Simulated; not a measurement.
**What moves the pressure of Pa?**

```yaml
crystal:
  lattice:
    - [-1.97000, 1.97000, 1.62200]
    - [1.97000, -1.97000, 1.62200]
    - [1.97000, 1.97000, -1.62200]
  atoms:
    - { symbol: Pa, position: [0.00000, 0.00000, 0.00000] }
```

The cell is COD entry 1537782, as deposited and not checked against the literature; nothing was relaxed.

Where the f shell is localised, expect the real compound to differ from this run without U.

All numbers below come from an electronic-structure code, DFT, PBE, all-electron LAPW, scalar-relativistic.

Settings: a Γ-centred 13×13×13 k mesh, Fermi–Dirac smearing of 0.05 eV, basis error target 0.5 meV/atom, no spin polarisation.

Spin–orbit coupling is off unless a change turns it on.

In this reference run the pressure is -1.4 GPa (positive in compression). Each change below is made alone, on the same k mesh, with fractional coordinates held unless an atom is moved; x, y and z are the Cartesian axes.

Problem. One change shifts the pressure by +1.8 GPa. Which?
A. volume scaled by 1.02
B. functional pbesol
C. functional lda
D. functional r2scan
E. xy engineering shear strain of -2 %
F. volume scaled by 0.98

Solution. F. The others give: functional pbesol, -5.1 GPa; functional lda, -7.2 GPa; xy engineering shear strain of -2 %, 0.0 GPa; functional r2scan, -0.9 GPa; volume scaled by 1.02, -1.7 GPa.

Timing: 7 timed runs behind this took 19 to 36 s of wall time each (median 22 s), on one thread of AMD EPYC 9R45 (Zen 5) or Intel Xeon Platinum 8488C (Sapphire Rapids), where recorded. Some hosts were shared, and the program was a development build.
